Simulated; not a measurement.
# MoPt under changes of volume

One of the cells (15.605 Å³/atom); the others are scaled copies at fixed shape and fractional positions:

```
CELL_PARAMETERS angstrom
2.82147 0.00000 0.00000
-1.41074 2.44347 0.00000
0.00000 0.00000 4.52709
ATOMIC_POSITIONS crystal
Pt 0.33333 0.66667 0.50000
Mo 0.66667 0.33333 0.00000
```

The cell comes from a database or a generator and needn't be the stable form of this composition.

```yaml
Program: an electronic-structure code
Functional: LDA
Potentials_or_basis: all-electron LAPW, scalar-relativistic
Cutoff: 259 eV (chosen from the basis error)
Basis_error_allowed: 0.001 eV/atom
k_mesh: 11 × 11 × 6
Occupations: fermi-dirac, width 0.05 eV
Spin: no spin polarisation
```

| volume (Å³/atom) | energy over the lowest point (meV/atom) | pressure (GPa) |
| --- | --- | --- |
| 14.669 | 0.00 | 1.3 |
| 14.981 | 3.91 | -5.1 |
| 15.293 | 19.48 | -10.7 |
| 15.605 | 45.35 | -15.7 |
| 15.917 | ? | ? |
| 16.230 | 123.31 | -23.9 |
| 16.542 | 173.38 | -27.3 |

Problem. What does the run at 15.917 Å³/atom give?

Solution. Energy over the lowest point 80.31 meV/atom; pressure -20.1 GPa.

Worked out: A Birch-Murnaghan fit of order 3 (a polynomial in V^(-2/3)) to the other rows has its minimum at 14.73 Å³/atom with B0 = V·E''(V) = 311 GPa and B' = 4.8 at fixed shape and positions, which overstates the stiffness. It gives 80.24 meV/atom at 15.917 Å³/atom, against the run's 80.31, and -dE/dV = -20.1 GPa, against -20.1.

Energies are extrapolated to zero smearing.

Run times: 7 timed runs behind this (LDA single point; inputs of 2 atoms) took 1.7 to 2.1 min of wall time each (median 1.8 min), on one thread of Intel Xeon at 2.5 GHz (Skylake/Cascade Lake). Launch command: `dft run input.yaml --threads 1 --pin off --max-ram 3072MiB --backend cpu --events-out ev --progress --plain --runs-dir out`. The hosts were shared, and the program was a development build.
